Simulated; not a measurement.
Runs of the program on AgBr. It takes space group Fm-3m (No. 225, cubic). The conventional cell has a = 5.740 Å, b = 5.740 Å, c = 5.740 Å, α = 90.00°, β = 90.00°, γ = 90.00°. Around Ag (site symmetry m-3m) lie 6 Br at 2.87 Å. Br (site symmetry m-3m) is surrounded by 6 Ag at 2.87 Å.

```tsv
task	level	potentials or basis	cell	k mesh	cutoff (eV)	smearing	points for each segment of the path	driver	other keys	mesh quality	gap on the mesh (eV)	pressure (GPa)	relaxed volume (Å³/atom)
band structure	HSEsol	built-in PAW	as given	4 × 4 × 4	420	fermi-dirac 0.05 eV	4	-	-	coarse	1.86	(a)	-
band structure	PBEsol	PseudoDojo PBEsol stringent	atoms moved at random, drawn with an rms of 0.02 Å	6 × 6 × 6	1116	cold 0.025 eV	14	chain	-	not flagged	0.51	-1.6	-
electron localisation function	PBE	built-in PAW	as given	8 × 8 × 8	600	methfessel-paxton 0.05 eV	-	chain	scf.initial_density.chi_scale = 0.1; basis.ecutwfc = 600 eV	not flagged	(b)	2.3	-
relaxation of cell and atoms	HSEsol	built-in PAW	relaxed	4 × 4 × 4	420	fermi-dirac 0.05 eV	-	-	-	coarse	1.86	0.0	23.35
relaxation of cell and atoms	PBEsol0	built-in PAW	relaxed	4 × 4 × 4	420	fermi-dirac 0.05 eV	-	-	-	coarse	2.56	0.0	23.31
```

Alike in all rows: no spin polarisation.

Estimate the missing entries.

(a) -0.6; (b) 0.67.

Caveats: some runs use coarse meshes; the PAW data sets come from PBE, with cores solved anew for the run's functional, which leaves a small shift of forces and pressure (some runs); the plane-wave basis is chosen anew once the cell has moved, so the energies of steps on either side of that aren't comparable (some runs); the thresholds are loose for stress (some runs).

A k mesh can miss the band edges, and the runs leave out spin-orbit coupling on Ag, Br.

The runs don't all hold the same shells in valence.

Timing: 5 timed runs behind this (inputs of 2 atoms) took 3.2 to 59 s of wall time each (median 22 s), on 2 threads of various AMD EPYC and Intel Xeon processors. For example: PBEsol0 cell relaxation, 15 s; HSEsol cell relaxation, 22 s; PBEsol band structure, 51 s; HSEsol band structure, 59 s. Launch command of the longest: `dft run input.yaml --threads 2 --pin off --max-ram 5632MiB --backend cpu --events-out ev --progress --plain --runs-dir out`. This isn't a like-for-like benchmark. The hosts were shared with other jobs. The program was a development build.
